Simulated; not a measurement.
Runs of the program on TiSi. It takes space group Amm2 (No. 38, orthorhombic). Conventional cell: a = 3.799 Å, b = 3.613 Å, c = 4.279 Å, α = 90.00°, β = 90.00°, γ = 90.00°. Ti (site symmetry mm2) has 8 Si at 2.62 to 2.90 Å and 4 Ti at 2.80 Å as nearest neighbours. Si (site symmetry mm2) is surrounded by 8 Ti at 2.62 to 2.90 Å and 4 Si at 2.80 Å. The cell comes from a database or a generator and needn't be the stable form of this composition.

| level | U | gap on the mesh (eV) | pressure (GPa) | largest force (eV/Å) |
| --- | --- | --- | --- | --- |
| PBEsol+U | Ti d U = 2 eV | none | -1.8 | 0.05 |
| PBEsol+U | Ti d U = 4 eV | none | 2.3 | (c) |
| PBEsol+U | Ti d U = 6 eV | none | 8.1 | 0.09 |
| PBEsol | - | none | (b) | 0.04 |
| PBEsol+U | Ti d U = 8 eV | none | 18.0 | (a) |

Alike in all rows: task density of states; potentials or basis all-electron LAPW, scalar-relativistic; no spin polarisation; cell as given; k mesh 7 × 10 × 10; cutoff (eV) 237; smearing fermi-dirac 0.05 eV; basis error allowed 0.001 eV/atom.

Q: Fill in the values left out.

A: (a) 0.12; (b) -4.5; (c) 0.06.

Caveats: U is the effective U less J, on atomic orbitals that reach past the spheres (some runs); U without spin polarisation on a metal has little footing (some runs); the U is typed as a test and isn't derived for this compound (some runs).

A gap of «none» marks a metal or a gap under the smearing width.

Cost: 5 timed runs behind this (inputs of 2 atoms) needed 43 to 79 s of wall time each (median 62 s), on one thread of Intel Xeon at 2.5 GHz (Skylake/Cascade Lake). Launch command: `dft run input.yaml --threads 1 --pin off --max-ram 3072MiB --backend cpu --events-out ev --progress --plain --runs-dir out`. The hosts were shared with other jobs. The program was a development build.
